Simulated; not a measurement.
Relax this structure to zero stress and force, keeping its symmetry:

```
CELL_PARAMETERS angstrom
0.00000 3.67400 3.67400
3.67400 0.00000 3.67400
3.67400 3.67400 0.00000
ATOMIC_POSITIONS crystal
Sc 0.50000 0.50000 0.50000
Sc 0.75000 0.75000 0.75000
Ir 0.12500 0.12500 0.12500
Ir 0.62500 0.12500 0.12500
Ir 0.12500 0.12500 0.62500
Ir 0.12500 0.62500 0.12500
```

These are results of DFT PBEsol, scalar-relativistic, plane waves, PAW, not measurements.

Plane waves to 420 eV, a k mesh through Γ of 8×8×8 on the computed 6-atom cell and Gaussian smearing (0.10 eV); no spin polarisation.

**Question.** What does it relax to?

**Answer.** The volume drops by 0.16 Å³/atom to 16.37 Å³/atom, and the energy falls by 1.2 meV/atom. Final structure:
```cif
data_structure
_symmetry_space_group_name_H-M 'Fd-3m:1'
_symmetry_Int_Tables_number 227
_cell_length_a 7.3239
_cell_length_b 7.3239
_cell_length_c 7.3239
_cell_angle_alpha 90.000
_cell_angle_beta 90.000
_cell_angle_gamma 90.000
_cell_volume 392.86
loop_
_atom_site_label
_atom_site_type_symbol
_atom_site_symmetry_multiplicity
_atom_site_Wyckoff_symbol
_atom_site_fract_x
_atom_site_fract_y
_atom_site_fract_z
_atom_site_occupancy
Sc1 Sc 8 a 0.50000 0.00000 0.50000 1
Ir1 Ir 16 d 0.12500 0.62500 0.12500 1
```

Spin–orbit coupling is left out, which can shift energies with elements as heavy as these.

A run of the PBEsol cell relaxation behind this (6 atoms in its input) took 42 s of wall time on one thread of Arm Neoverse V2, with a peak memory of 0.44 GiB. The command was `dft run input.yaml --threads 1 --pin off --max-ram 2560MiB --backend cpu --events-out ev --progress --plain --runs-dir out`. The host was shared with other jobs. The program was a development build.
